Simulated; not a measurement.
Input of a run:

File input.yaml:

```yaml
crystal:
  lattice:
    - [3.0574483753, 0.0, 0.0]
    - [-1.5287241877, 2.6478279638, 0.0]
    - [0.0, 0.0, 13.68598019]
  atoms:
    - { symbol: Ti, position: [0.3333333333, 0.6666666667, 0.41598689] }
    - { symbol: Ti, position: [0.6666666667, 0.3333333333, 0.91598689] }
    - { symbol: Ti, position: [0.6666666667, 0.3333333333, 0.58401311] }
    - { symbol: Ti, position: [0.3333333333, 0.6666666667, 0.08401311] }
    - { symbol: Al, position: [0.6666666667, 0.3333333333, 0.25] }
    - { symbol: Al, position: [0.3333333333, 0.6666666667, 0.75] }
    - { symbol: C, position: [0.0, 0.0, 0.5] }
    - { symbol: C, position: [0.0, 0.0, 0.0] }
hamiltonian:
  xc: pbesol
  pseudopotentials: { kind: paw }
kpoints:
  mp_grid: { grid: [10, 10, 2] }
scf:
  occupations: { method: fermi_dirac, width: 0.05 }
output:
  forces: true
  stress: true
  eigenvalues: true
  write_density: true
  write_potential: true
  elf: true
  volumetric_format: npy
relax:
  f_tol: 0.01
  max_steps: 40
  cell: { stress_tol: 0.05 }
```

Potentials or basis: built-in PAW.

Command:

```console
$ dft run input.yaml --threads 4 --pin off --max-ram 11264MiB --backend cpu --events-out ev --progress --plain --runs-dir out
```

What does it give for the relaxed cell?

a = 3.037 Å, b = 3.037 Å, c = 13.639 Å, α = 90.00°, β = 90.00°, γ = 120.00°.

Predict the relaxed volume.

13.62 Å³/atom.

Predict the band gap on the k mesh.

none (metal or under the smearing width).

The path:
```tsv
step	energy change (eV)	largest force (eV/Å)	volume (Å³)
1	0.0000	0.3511	110.80
2	-0.0258	0.0958	108.63
3	-0.0269	0.0282	109.01
4	-0.0270	0.0027	108.95
5	-0.0270	0.0000	108.95
6	-0.0258	0.0001	108.95
```

Caveat: the plane-wave basis is chosen anew once the cell has moved, so the energies of steps on either side of that aren't comparable; the PAW data sets come from PBE, with cores solved anew for the run's functional, which leaves a small shift of forces and pressure.

Cost: the PBEsol cell relaxation behind this (8 atoms in its input) took 20 s (wall time) on 4 threads of Intel Xeon Platinum 8488C (Sapphire Rapids), with a peak memory of 0.6 GiB. The host was shared, so the time is rough. The program was a development build.
